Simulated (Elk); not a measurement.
Density of states of Co

```yaml
crystal:
  lattice:
    - [-1.40232, 1.40232, 1.40232]
    - [1.40232, -1.40232, 1.40232]
    - [1.40232, 1.40232, -1.40232]
  atoms:
    - { symbol: Co, position: [0.00000, 0.00000, 0.00000] }
```

Conventional cell: a = 2.805 Å, b = 2.805 Å, c = 2.805 Å, α = 90.00°, β = 90.00°, γ = 90.00°. Co (atom 1) has 8 Co at 2.43 Å as nearest neighbours.

The cell is the one relaxed in the Materials Project (mp-2647057), not relaxed further here; entries there can be hypothetical.

Runs of this kind can end on a higher state of the open shell or of the magnetic order, so this needn't be the ground state of the method.

These are results of DFT, PBE, all-electron APW+lo, Dirac cores, scalar-relativistic bands in Elk 11.2.3 with local patches, not measurements.

The runs use a Γ-centred 16×16×16 k mesh, Fermi–Dirac smearing of 0.0544 eV, R·Kmax = 8 on the mean sphere radius, lmax = 10, spin-polarised from start moments Co up, ending with a cell moment of 1.75 μB; no run of a second program bears this one out, and levels, gaps and moments can depend on Elk's basis and start.

States per eV and cell, averaged over 0.6 eV, from -9.6 to 5.9 eV, with energies (bin centres) from the Fermi level; empty bins are left out. The partial columns, the largest 3 alone, are parts inside the muffin-tin spheres by angular momentum, or the part between the spheres (interstitial), summed over atoms of an element and both spins.

```
E (eV)  spin-up  spin-down  Co d  interstitial  Co p
  -9.4     0.00       0.00  0.00          0.00  0.00
  -8.8     0.02       0.02  0.00          0.02  0.00
  -8.2     0.04       0.03  0.00          0.04  0.00
  -7.6     0.05       0.05  0.00          0.05  0.01
  -7.1     0.07       0.06  0.01          0.07  0.01
  -6.5     0.09       0.07  0.02          0.09  0.01
  -5.9     0.17       0.09  0.06          0.12  0.02
  -5.3     0.52       0.13  0.32          0.21  0.03
  -4.8     0.78       0.21  0.61          0.26  0.04
  -4.2     0.87       0.37  0.89          0.26  0.04
  -3.6     1.32       0.57  1.44          0.34  0.07
  -3.0     0.95       0.56  1.18          0.24  0.06
  -2.4     0.87       1.25  1.76          0.28  0.07
  -1.9     2.03       1.21  2.87          0.28  0.07
  -1.3     0.96       0.45  1.24          0.12  0.04
  -0.7     0.42       0.46  0.77          0.07  0.02
  -0.1     0.15       1.18  1.20          0.09  0.02
   0.5     0.15       1.79  1.79          0.10  0.03
   1.0     0.14       0.70  0.73          0.07  0.03
   1.6     0.13       0.21  0.22          0.07  0.04
   2.2     0.12       0.18  0.17          0.07  0.04
   2.8     0.11       0.16  0.14          0.07  0.05
   3.3     0.10       0.14  0.11          0.07  0.05
   3.9     0.09       0.12  0.09          0.07  0.04
   4.5     0.07       0.11  0.07          0.06  0.04
   5.1     0.05       0.09  0.05          0.05  0.03
   5.7     0.03       0.07  0.03          0.04  0.03
```

Which of the resolved shells contributes most within 0.3 eV of the Fermi level?

Co d, with 91 % of all states there; Co p follows with 1 %.

Where is the centre of the filled Co d states between -15 eV and the top of the filled states?

-2.47 eV from the Fermi level.

Cost: the Elk run behind this took 2.5 min of wall time on one thread (processor not recorded).
